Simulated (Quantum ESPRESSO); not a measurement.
**TaS2 in Quantum ESPRESSO: convergence with k mesh**

The system is TaS2.

```xyz
6
Lattice="3.3385 0.0000 0.0000 -1.6693 2.8912 0.0000 0.0000 0.0000 12.5511" Properties=species:S:1:pos:R:3 pbc="T T T"
Ta   -0.0693   -0.0960    9.3829
Ta    0.0553    0.0809    3.1020
S    -0.0581    1.9444    4.6620
S     1.6422    1.0019   10.9438
S     1.7335    0.9003    7.8479
S     0.0288    2.0056    1.5266
```

The cell comes from a database or a generator and needn't be the stable form of this composition.

The cell isn't the ideal one: atoms moved at random, drawn with an rms of 0.1 Å.

```yaml
Program: Quantum ESPRESSO 7.5
Task: single point
Functional: PBE
Potentials_or_basis: PseudoDojo 0.5 SR PBE standard
Cutoff: 1225 eV
Density_cutoff: 4898 eV
k_mesh: 1 × 1 × 1
Occupations: gaussian, width 0.136 eV
Spin: no spin polarisation
```

These are the settings of the first run; the series varies k mesh, with any setting tied to it.

Hardware: 1 thread of Arm Neoverse V1, with other jobs on the host.

```tsv
k mesh	energy less the tightest run, at zero smearing (meV/atom)	pressure (GPa)	largest force (eV/Å)	gap on the mesh (eV)	SCF cycles	CPU time (s)	peak memory (GiB)
1 × 1 × 1	2557.04	16.23	3.998	0.860	19	16	0.21
2 × 2 × 1	267.06	3.49	2.197	0.000	15	48	0.24
3 × 3 × 1	-18.24	1.58	1.577	0.000	14	55	0.24
4 × 4 × 1	23.72	2.02	1.546	0.000	16	120	0.27
5 × 5 × 1	-5.39	1.71	1.950	0.000	14	140	0.29
6 × 6 × 1	0.00	1.77	1.736	0.000	15	220	0.33
```

Against the tightest run, the pressure stays within 0.1 GPa from 5 × 5 × 1 on; the gap on the mesh stays within 0.01 eV from 2 × 2 × 1 on. Not settled before the last step: the energy (to 1 meV/atom), the largest force (to 0.005 eV/Å). Meshes of other sizes hit other points, so gaps and Fermi surfaces needn't settle smoothly. The tightest run that finished is the yardstick and may itself not be fully converged.

Caveat, for the tightest run too: the k mesh is coarse (spacing up to 0.50 Å⁻¹), so the values aren't converged. Spin-orbit coupling is left out, which matters for the levels of Ta.
